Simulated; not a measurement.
Crystal: In2Au.

```
Au In
1.0
     0.00000    3.25100    3.25100
     3.25100    0.00000    3.25100
     3.25100    3.25100    0.00000
Au In
1 2
Direct
  0.00000 0.00000 0.00000
  0.75000 0.75000 0.75000
  0.25000 0.25000 0.25000
```

```yaml
Program: an electronic-structure code
Task: single point
Functional: PBEsol
Potentials_or_basis: built-in PAW
Cutoff: "420 eV (not typed: the program's choice for these potentials)"
k_mesh: 7 × 7 × 7
Occupations: fermi-dirac, width 0.05 eV
Spin: no spin polarisation
```

On this cell: pressure 1.5 GPa; largest force zero by symmetry; band gap on the k mesh none (metal or under the smearing width).

The same run follows on a disturbed copy (atoms moved at random, drawn with an rms of 0.05 Å):

```
Au In
1.0
     0.00000    3.25100    3.25100
     3.25100    0.00000    3.25100
     3.25100    3.25100    0.00000
Au In
1 2
Direct
  0.00389 0.00091 0.00523
  0.74586 0.76692 0.74281
  0.24729 0.24960 0.23844
```

**Question.** What does the disturbed cell give?

**Answer.** The energy (extrapolated to zero smearing) moves by +10.1 meV/atom; pressure 1.8 GPa; largest force 0.507 eV/Å; band gap on the k mesh none (metal or under the smearing width).

Forces on the atoms (eV/Å):
```
Au  -0.197 -0.462 -0.068
In  -0.117  0.183 -0.147
In   0.314  0.279  0.215
```

Stress tensor (GPa, compression positive):
```
1.89 0.75 0.16
0.75 1.67 0.88
0.16 0.88 1.88
```

Caveats: the PAW data sets come from PBE, with cores solved anew for the run's functional, which leaves a small shift of forces and pressure.

Run times: of two timed runs behind this (PBEsol single point; inputs of 3 atoms), the shorter took 1.8 s of wall time and the longer 16 s, on one thread of Intel Xeon at 2.3 GHz. Launch command: `dft run input.yaml --threads 1 --pin off --max-ram 3584MiB --backend cpu --events-out ev --progress --plain --runs-dir out`. The hosts were shared, so the times are rough. The program was a development build.
